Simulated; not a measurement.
**GaAs: energy along a strain**

GaAs, F-43m, a = 5.654 Å (as given, not relaxed at this level: 3.3 GPa). The program: PBE, PAW, 420 eV, Γ-centred 10×10×10 mesh on 2 atoms, Gaussian smearing 0.05 eV; no spin polarisation. Cell vectors (Å): 0.000 2.827 2.827; 2.827 0.000 2.827; 2.827 2.827 0.000. The cell is strained by x per cent times the pattern (1 -1 0 0 0 0) in the order xx yy zz yz xz xy (engineering shears), with fractional coordinates held. y is the free energy over the start, V0 = 22.590 Å³/atom. Symmetry makes y even in x.

| x (%) | y (meV/atom) |
| --- | --- |
| -2.00 | ? |
| -1.00 | 0.88 |
| 0.00 | 0.00 |
| 0.25 | 0.05 |
| 0.50 | 0.22 |
| 0.75 | 0.49 |
| 1.25 | 1.37 |
| 1.50 | 1.97 |
| 1.75 | 2.68 |

Q: Fit y = c2 x² + c4 x⁴ to the other rows, get the stiffness along the pattern, and predict the missing energy.

A: Least squares on the rows shown. y = 0.8781 x² − 0.0009830 x⁴. The clamped-ion stiffness p·C·p = 2 × 8.781 eV × 160.2 / 22.590 Å³ = 125 GPa (second derivative at the start, which stands under stress). At x = -2.00 the fit asked for gives 3.50 meV/atom. The run gave 3.50 meV/atom, the same to the digits shown.

The energy is almost purely harmonic over the sampled range. The quartic term contributes little more than the rounding of the tabulated energies, so its negative sign is weak evidence of softening, and the correct prediction at -2.00 % mainly tests the quadratic term.

The pattern probes twice the difference C11 − C12. To first order it leaves all four tetrahedral bonds unchanged in length and alters only the angles between them, so the stiffness chiefly measures the resistance of the directional sp³ bonds to bending. The twofold axes through the atoms survive the strain and forbid any internal displacement. Holding the fractional coordinates therefore costs nothing here, and the clamped-ion value is also the relaxed-ion one, unlike for a shear of the yz type.

The strain also reduces the volume at second order, so a small part of the curvature is work against the pressure rather than shear resistance. C11 and C12 can't be separated from this pattern alone.

Time and hardware: 9 of the runs behind this (PBE single point; inputs of 2 atoms) took 4.1 to 26 s of wall time each (median 24 s), on one thread of Arm Neoverse V1 or Intel Xeon at 2.5 GHz (Skylake/Cascade Lake). Launch command: `dft run input.yaml --threads 1 --pin off --max-ram 2560MiB --backend cpu --events-out ev --progress --plain --runs-dir out`. The hosts were shared with other jobs. The program was a development build.
